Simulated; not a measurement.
The system is MgBr2.

```
Br Mg
1.0
     3.81000    0.00000    0.00000
    -1.90500    3.29956    0.00000
     0.00000    0.00000    6.26000
Br Mg
2 1
Cartesian
  1.9050 1.0999 4.6950
  0.0000 2.1997 1.5650
  0.0000 0.0000 0.0000
```

| Item | Value |
| --- | --- |
| Program | unnamed code |
| Task | single point |
| Functional | PBE |
| Potentials or basis | built-in PAW |
| Cutoff | 420 eV (not typed: the program's choice for these potentials) |
| k mesh | 8 × 8 × 5 |
| Occupations | fermi-dirac, width 0.05 eV |
| Spin | no spin polarisation |

On this cell: pressure 0.8 GPa; largest force 0.344 eV/Å; band gap on the k mesh 4.27 eV, direct.

The same run follows on a disturbed copy (atoms moved at random, drawn with an rms of 0.05 Å):

```xyz
3
Lattice="3.8100 0.0000 0.0000 -1.9050 3.2996 0.0000 0.0000 0.0000 6.2600" Properties=species:S:1:pos:R:3 pbc="T T T"
Br    1.8743    1.0754    4.7097
Br   -0.0300    2.1912    1.6100
Mg   -0.0066    0.0231   -0.0236
```

Question: What does the disturbed cell give?

Answer: The energy moves by +8.1 meV/atom; pressure 0.6 GPa; largest force 0.609 eV/Å; band gap on the k mesh 4.17 eV, direct.

Forces on the atoms (eV/Å):
```
Br   0.044  0.079  0.249
Br   0.021  0.026 -0.608
Mg  -0.066 -0.105  0.359
```

Stress tensor (GPa, compression positive):
```
 1.10  0.04 -0.07
 0.04  0.99 -0.14
-0.07 -0.14 -0.36
```

Caveats: odd divisions of the mesh miss points on the zone boundary, where band edges often lie, so the gap on the mesh can be too wide; the cell's inner coordinates are idealised or old, which leaves forces on the atoms; this functional lacks dispersion, which binds the layers, so the pressure and a relaxed spacing across them are unreliable (some runs).

A k mesh can miss the band edges.

Of two timed runs behind this (PBE single point; inputs of 3 atoms), the shorter took 2 s of wall time and the longer 9.4 s, on 2 threads of Arm Neoverse V1. Launch command: `dft run input.yaml --threads 2 --pin off --max-ram 5120MiB --backend cpu --events-out ev --progress --plain --runs-dir out`. The hosts were shared, so the times are rough. The program was a development build.
